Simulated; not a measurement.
Starting structure of a cell relaxation (symmetry kept):

```
Co Sn
1.0
    -3.18250    3.18250    2.72850
     3.18250   -3.18250    2.72850
     3.18250    3.18250   -2.72850
Co Sn
2 4
Cartesian
  0.0000 0.0000 1.3642
  0.0000 0.0000 4.0927
  1.0057 4.1882 0.0000
  2.1768 1.0057 0.0000
  2.1768 -1.0057 2.7285
  1.0057 2.1768 2.7285
```

Method: DFT PBE, scalar-relativistic, plane waves, PAW.

Plane waves to 420 eV, a k mesh through Γ of 8×8×8 on the computed 6-atom cell and Gaussian smearing (0.10 eV); no spin polarisation.

Q: What does it relax to?

A: The volume increases by 0.18 Å³/atom to 18.60 Å³/atom, and the energy falls by 19.9 meV/atom. Final structure:
```
CELL_PARAMETERS angstrom
-3.19027 3.19027 2.74108
3.19027 -3.19027 2.74108
3.19027 3.19027 -2.74108
ATOMIC_POSITIONS crystal
Co 0.25000 0.25000 0.00000
Co 0.75000 0.75000 0.00000
Sn 0.66616 0.16616 0.83232
Sn 0.16616 0.33384 0.50000
Sn 0.33384 0.83384 0.16768
Sn 0.83384 0.66616 0.50000
```

Spin polarisation was left out, and a magnetic state may lie lower.

Run time: a run of the PBE cell relaxation behind this (6 atoms in its input) took 88 s of wall time on 2 threads of Arm Neoverse V1, with a peak memory of 0.59 GiB. The host was shared, and the program was a development build.
